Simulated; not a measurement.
## TiGe2, one structure, two calculations

Cell: an entry of the Crystallography Open Database (COD), ions relaxed with PBE at fixed cell.

Space group Fddd:1 (No. 70); a = 5.0300, b = 8.5940, c = 8.8640 Å.

```csv
site,Wyckoff,site symmetry,x,y,z
Ti,8a,222,0.0000,0.0000,0.0000
Ge,16g,..2,0.5000,0.5000,0.6700
```

One atom of each set is listed; the run and its k-mesh use a cell of 6 atoms with edges of 6.17, 5.10, 4.98 Å.

First run. Computed with an electronic-structure code: DFT, PBE, plane waves and PAW, scalar-relativistic, 420 eV cutoff, Γ-centred 12×12×12 k-points, Fermi–Dirac smearing 0.05 eV.

```json
{"site": "Ti", "V_zz (10²¹ V/m²)": "-3.33", "η": "0.66"}
{"site": "Ge", "V_zz (10²¹ V/m²)": "-11.97", "η": "0.26"}
```

Second run. The same atoms and settings, except that spin–orbit coupling is included (fully relativistic PAW files).

**Question.** Given the first result, estimate the second.

**Answer.** 

| site | V_zz | η | change of V_zz |
| --- | --- | --- | --- |
| Ti | -3.33 | 0.66 | 0.00 |
| Ge | -11.97 | 0.26 | 0.00 |

No V_zz moves by more than 0.01.

With no gap above 0.1 eV, as in a metal, the gradients converge slowly in k; expect changes of a tenth or more on a denser mesh.
For the first run: At this cell the PBE pressure is 2.9 GPa (principal stresses up to 8 GPa in size), so it isn't the equilibrium cell of PBE.
For the second run: At this cell the PBE pressure is 2.8 GPa (principal stresses up to 8 GPa in size), so it isn't the equilibrium cell of PBE.

Time and hardware: of two timed runs behind this (inputs of 6 atoms), the shorter took 2.2 min of wall time and the longer 11 min, on one thread of Intel Xeon Platinum 8488C (Sapphire Rapids). Launch command: `dft run input.yaml --threads 1 --pin off --max-ram 3072MiB --backend cpu --events-out ev --progress --plain --runs-dir out`. The hosts were shared with other jobs. The program was a development build.
